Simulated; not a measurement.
Runs of the program on Cu. Symmetry: I4/mmm, No. 139, tetragonal system. Conventional cell: a = 2.886 Å, b = 2.886 Å, c = 2.752 Å, α = 90.00°, β = 90.00°, γ = 90.00°. Cu (site symmetry 4/mmm) is surrounded by 10 Cu at 2.46 to 2.75 Å. This isn't the form of Cu at room conditions, which is fcc.

```tsv
task	level	cutoff (eV)	pressure (GPa)	V0 of scaled cells (Å³/atom)	B0 (GPa)
band structure	PBEsol	322	-1.4	-	-
equation of state	r2SCAN	-	-	11.47	(a)
equation of state	LDA	-	-	(b)	186
band structure	LDA	322	-7.8	-	-
equation of state	PBEsol	-	-	11.36	(c)
```

Alike in all rows: potentials or basis all-electron LAPW, scalar-relativistic; no spin polarisation; cell as given; k mesh 13 × 13 × 13; smearing fermi-dirac 0.05 eV; basis error allowed 0.001 eV/atom.

Q: Fill in the values left out.

A: (a) 159; (b) 10.93; (c) 165.

Caveats: the cell was scaled at fixed shape and fractional positions, which overstates the stiffness of a crystal with free parameters, most of all of layers and chains (some runs).

Wall time of the runs: LDA band structure, 13 s; PBEsol band structure, 13 s; LDA equation of state, 83 s; PBEsol equation of state, 86 s; r2SCAN equation of state, 98 s. They ran on one thread of Arm Neoverse V1. This isn't a like-for-like benchmark. The hosts were shared with other jobs. The program was a development build.
